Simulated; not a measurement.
SiO2:

```xyz
6
Lattice="4.2332 0.0000 0.0000 0.0000 4.2332 0.0000 0.0000 0.0000 2.6935" Properties=species:S:1:pos:R:3 pbc="T T T"
Si    0.0000    0.0000    0.0000
Si    2.1166    2.1166    1.3467
O     3.4155    0.8177    1.3467
O     1.2989    1.2989    0.0000
O     0.8177    3.4155    1.3467
O     2.9343    2.9343    0.0000
```

The cell comes from a database or a generator and needn't be the stable form of this composition.

Base run:

- Program: an electronic-structure code
- Functional: PBEsol
- Potentials or basis: built-in PAW
- Cutoff: 420 eV (not typed: the program's choice for these potentials)
- k mesh: 6 × 6 × 10
- Occupations: fermi-dirac, width 0.05 eV
- Spin: no spin polarisation

Its results: band gap on the k mesh 4.98 eV, direct; pressure -6.7 GPa; largest force 0.041 eV/Å.

Problem. The run is repeated on the same cell with these changes: functional from PBEsol to r2SCAN; cutoff from 420 eV (not typed: the program's choice for these potentials) to 500 eV (not typed: the program's choice for these potentials). What comes out?

Solution. Band gap on the k mesh 5.97 eV, direct; pressure -9.6 GPa; largest force 0.099 eV/Å.

r2SCAN gives the wider gap, since meta-GGAs in the generalised Kohn-Sham scheme recover part of the derivative discontinuity.

Caveats: the PAW data sets come from PBE, with cores solved anew for the run's functional, which leaves a small shift of forces and pressure.

Wall time of the runs with 6 atoms in the input: PBEsol band structure, 5.4 s; r2SCAN band structure, 11 s. They ran on 2 threads of Arm Neoverse V1. Launch command: `dft run input.yaml --threads 2 --pin off --max-ram 5632MiB --backend cpu --events-out ev --progress --plain --runs-dir out`. This isn't a like-for-like benchmark. The hosts were shared with other jobs. The program was a development build.
